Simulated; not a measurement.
Write the native input for the program that does the following.

```
Task                : single point
Functional          : PBE
Potentials or basis : built-in PAW
Cutoff              : 600 eV
Density cutoff      : 2400 eV
k mesh              : 9 × 9 × 5
Occupations         : fermi-dirac, width 0.05 eV
Spin                : no spin polarisation
```

Crystal: TiSe2.

```
Se Ti
1.0
     3.53600    0.00000    0.00000
    -1.76800    3.06227    0.00000
     0.00000    0.00000    6.00400
Se Ti
2 1
Direct
  0.66667 0.33333 0.74480
  0.33333 0.66667 0.25520
  0.00000 0.00000 0.00000
```

One way to write it, as run:

input.yaml

```yaml
crystal:
  lattice:
    - [3.536, 0.0, 0.0]
    - [-1.768, 3.0622658278, 0.0]
    - [0.0, 0.0, 6.004]
  atoms:
    - { symbol: Se, position: [0.6666666667, 0.3333333333, 0.7448] }
    - { symbol: Se, position: [0.3333333333, 0.6666666667, 0.2552] }
    - { symbol: Ti, position: [0.0, 0.0, 0.0] }
hamiltonian:
  xc: pbe
  pseudopotentials: { kind: paw }
kpoints:
  mp_grid: { grid: [9, 9, 5] }
scf:
  occupations: { method: fermi_dirac, width: 0.05 }
basis:
  ecutwfc: "600 eV"
output:
  forces: true
  stress: true
  eigenvalues: true
```

Potentials or basis: built-in PAW.

Command:

```bash
$ dft run input.yaml --threads 2 --pin off --max-ram 5120MiB --backend cpu --events-out ev --progress --plain --runs-dir out
```

It gave:

* Pressure: 1.4 GPa
* Largest force: 0.071 eV/Å
* Band gap on the k mesh: none (metal or under the smearing width)

Caveat: this functional lacks dispersion, which binds the layers, so the pressure and a relaxed spacing across them are unreliable.

It took 2.9 s on 2 threads of Arm Neoverse V2 (shared host), peak memory 0.43 GiB.
